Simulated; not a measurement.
Theory: DFT PBE, scalar-relativistic, plane waves, PAW.

Structure of NbGa₃:

```
Nb Ga
1.0
    -1.91240    1.91240    4.40048
     1.91240   -1.91240    4.40048
     1.91240    1.91240   -4.40048
Nb Ga
1 3
Direct
  0.00000 0.00000 0.00000
  0.50000 0.50000 0.00000
  0.75000 0.25000 0.50000
  0.25000 0.75000 0.50000
```

Plane waves to 420 eV, a k mesh through Γ of 16×16×16 on the computed 4-atom cell and Gaussian smearing (0.10 eV); no spin polarisation.

Levels along Γ–X–P–N–Γ–M–S | S0–Γ | X–R | G–M, in eV from the Fermi level, sorted by energy at each point. Points in fractions of the primitive reciprocal vectors: Γ (0.000 0.000 0.000), X (0.000 0.000 0.500), P (0.250 0.250 0.250), N (0.000 0.500 0.000), M (0.500 0.500 -0.500), S (0.297 0.703 -0.297), S0 (-0.297 0.297 0.297), R (-0.094 0.094 0.500), G (0.500 0.500 -0.094).
```
point k (1/Å, with 2π) band 23  band 24  band 25  band 26  band 27  band 28  band 29
    Γ             0.000    -2.57    -2.27    -2.27    -0.36     0.33     1.66     1.66
    -             0.166    -2.88    -2.64    -2.06    -0.40     0.36     1.78     1.90
    -             0.332    -3.81    -2.81    -1.73    -1.59     1.49     1.98     2.01
    -             0.498    -4.15    -2.97    -2.49    -1.60     1.79     2.10     2.23
    -             0.664    -4.31    -3.09    -2.60    -1.75     1.34     1.95     2.08
    -             0.830    -4.39    -3.14    -2.50    -2.00     0.52     1.68     2.55
    -             0.996    -4.42    -3.15    -2.96    -2.19     0.90     1.45     2.61
    X             1.162    -4.42    -3.28    -3.14    -2.26     1.36     1.71     2.00
    -             1.213    -4.47    -3.21    -3.13    -2.27     1.36     1.69     2.01
    -             1.264    -4.59    -3.10    -3.04    -2.31     1.36     1.61     2.04
    -             1.315    -4.73    -3.06    -2.81    -2.37     1.36     1.47     2.09
    -             1.366    -4.86    -2.99    -2.57    -2.44     1.26     1.36     2.15
    -             1.417    -4.96    -2.91    -2.53    -2.36     1.03     1.36     2.16
    -             1.468    -5.03    -2.82    -2.63    -2.20     0.86     1.36     2.13
    P             1.519    -5.05    -2.73    -2.73    -2.14     0.79     1.36     2.12
    -             1.636    -4.65    -2.86    -2.72    -2.06     0.74     1.33     2.01
    -             1.753    -3.98    -3.11    -2.70    -1.84     0.52     1.34     2.10
    -             1.871    -3.85    -2.82    -2.65    -1.53     0.29     1.32     1.98
    -             1.988    -4.17    -2.57    -2.11    -1.17     0.27     1.27     1.98
    -             2.105    -4.47    -2.50    -1.63    -0.82     0.68     1.22     2.12
    -             2.223    -4.48    -2.46    -1.47    -0.55     1.16     1.55     2.31
    N             2.340    -4.41    -2.44    -1.44    -0.44     1.15     2.28     2.38
    -             2.468    -4.25    -2.38    -1.48    -0.57     0.98     2.26     2.41
    -             2.596    -3.90    -2.20    -1.61    -0.87     0.68     1.90     2.68
    -             2.724    -3.50    -1.97    -1.85    -1.14     0.47     1.72     2.54
    -             2.852    -3.14    -2.17    -1.92    -1.07     0.49     1.74     2.00
    -             2.980    -2.92    -2.41    -2.08    -0.61     0.72     1.09     2.27
    -             3.108    -2.68    -2.44    -2.22    -0.03     0.07     1.39     2.08
    Γ             3.236    -2.57    -2.27    -2.27    -0.36     0.33     1.66     1.66
    -             3.337    -2.64    -2.24    -2.24    -0.23     0.33     1.59     1.59
    -             3.439    -2.41    -2.18    -2.18     0.12     0.34     1.39     1.39
    -             3.542    -2.07    -2.07    -1.80     0.34     0.63     1.10     1.10
    -             3.643    -1.93    -1.93    -1.38     0.35     0.75     0.75     1.23
    -             3.745    -1.76    -1.76    -1.17     0.36     0.41     0.41     1.89
    -             3.848    -1.62    -1.62    -1.09     0.15     0.15     0.36     2.51
    M             3.949    -1.56    -1.56    -1.08     0.05     0.05     0.36     2.84
    -             4.045    -1.72    -1.59    -0.84    -0.01     0.05     0.38     2.81
    -             4.140    -1.84    -1.69    -0.49    -0.20     0.04     0.45     2.56
    -             4.235    -1.83    -1.82    -0.45    -0.18     0.03     0.59     2.06
    -             4.330    -2.00    -1.73    -0.73     0.00     0.09     0.81     1.51
    -             4.425    -2.17    -1.66    -1.02    -0.06     0.34     1.06     1.13
    -             4.521    -2.31    -1.71    -1.30    -0.15     0.53     0.87     1.53
    S             4.616    -2.39    -1.95    -1.55    -0.29     0.68     0.97     2.00
   S0             4.616    -2.39    -1.95    -1.55    -0.29     0.68     0.97     2.00
    -             4.755    -2.52    -2.40    -1.89    -0.59     1.10     1.16     2.25
    -             4.895    -3.12    -2.26    -2.17    -0.97     1.00     1.79     1.85
    -             5.034    -3.55    -2.42    -1.95    -1.36     0.74     1.70     2.46
    -             5.174    -3.35    -2.62    -1.73    -1.47     0.59     1.78     2.38
    -             5.313    -2.88    -2.73    -2.02    -0.85     0.79     1.20     2.22
    -             5.453    -2.63    -2.58    -2.20    -0.14     0.19     1.31     2.25
    Γ             5.592    -2.57    -2.27    -2.27    -0.36     0.33     1.66     1.66
    X             5.592    -4.42    -3.28    -3.14    -2.26     1.36     1.71     2.00
    -             5.623    -4.38    -3.35    -3.09    -2.26     1.34     1.71     2.02
    -             5.655    -4.27    -3.46    -3.00    -2.25     1.28     1.71     2.08
    -             5.686    -4.10    -3.58    -2.91    -2.23     1.21     1.72     2.17
    -             5.718    -3.89    -3.71    -2.83    -2.21     1.12     1.72     2.27
    -             5.749    -3.84    -3.66    -2.74    -2.19     1.04     1.72     2.17
    -             5.780    -3.97    -3.41    -2.66    -2.15     0.95     1.71     2.06
    R             5.812    -4.11    -3.15    -2.58    -2.12     0.86     1.70     1.96
    G             5.812    -4.11    -3.15    -2.58    -2.12     0.86     1.70     1.96
    -             5.946    -4.57    -2.23    -1.98    -1.89     0.53     1.57     1.67
    -             6.081    -4.69    -1.85    -1.58    -0.92     0.25     1.36     1.74
    -             6.215    -4.36    -1.43    -1.20    -0.29     0.00     1.09     2.46
    -             6.350    -3.73    -1.02    -0.78    -0.31    -0.08     0.81     3.20
    -             6.485    -2.93    -0.75    -0.75    -0.37    -0.01     0.56     2.94
    -             6.619    -2.11    -1.27    -0.80    -0.07     0.04     0.40     2.85
    M             6.754    -1.56    -1.56    -1.08     0.05     0.05     0.36     2.84
```

Cost: 1 run of about 3.2 core-minutes, on Arm Neoverse V1 (shared hosts).